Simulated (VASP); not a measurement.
HfPt:

```
Pt Hf
1.0
     3.23000    0.00000    0.00000
     0.00000    3.23000    0.00000
     0.00000    0.00000    3.23000
Pt Hf
1 1
Direct
  0.50000 0.50000 0.50000
  0.00000 0.00000 0.00000
```

| Item | Value |
| --- | --- |
| Program | VASP 6.6.1 |
| Task | single point |
| Functional | PBE |
| Potentials or basis | VASP PAW PBE potentials, release 64 (Pt, Hf_pv) |
| Cutoff | 520 eV |
| k mesh | 8 × 8 × 8 |
| Occupations | fermi-dirac, width 0.05 eV |
| Spin | no spin polarisation |

On this cell: pressure 19.9 GPa; largest force zero by symmetry; band gap on the k mesh none (metal or under the smearing width).

The same run follows on a disturbed copy (atoms moved at random, drawn with an rms of 0.05 Å):

```
CELL_PARAMETERS angstrom
3.23000 0.00000 0.00000
0.00000 3.23000 0.00000
0.00000 0.00000 3.23000
ATOMIC_POSITIONS crystal
Pt 0.51942 0.50467 0.49594
Hf 0.98544 0.99945 0.99670
```

Q: What does the disturbed cell give?

A: The energy (extrapolated to zero smearing) moves by +19.4 meV/atom; pressure 20.8 GPa; largest force 0.704 eV/Å; band gap on the k mesh none (metal or under the smearing width).

Forces on the atoms (eV/Å):
```
Pt  -0.696 -0.108  0.016
Hf   0.696  0.108 -0.016
```

Stress tensor (GPa, compression positive):
```
20.38  0.15 -0.02
 0.15 21.04  0.00
-0.02  0.00 21.06
```

Caveats: so large a pressure means that the cell lies far from this level's equilibrium, or that cutoff or potentials fall short (some runs).

Run times: of two timed runs behind this (PBE single point; inputs of 2 atoms), the shorter needed 7.1 s of wall time and the longer 55 s, on one MPI rank of AMD EPYC 9R45 (Zen 5). Launch command: `mpirun -np 1 vasp_std > vasp.out`. The hosts were shared with other jobs, which can slow a run.
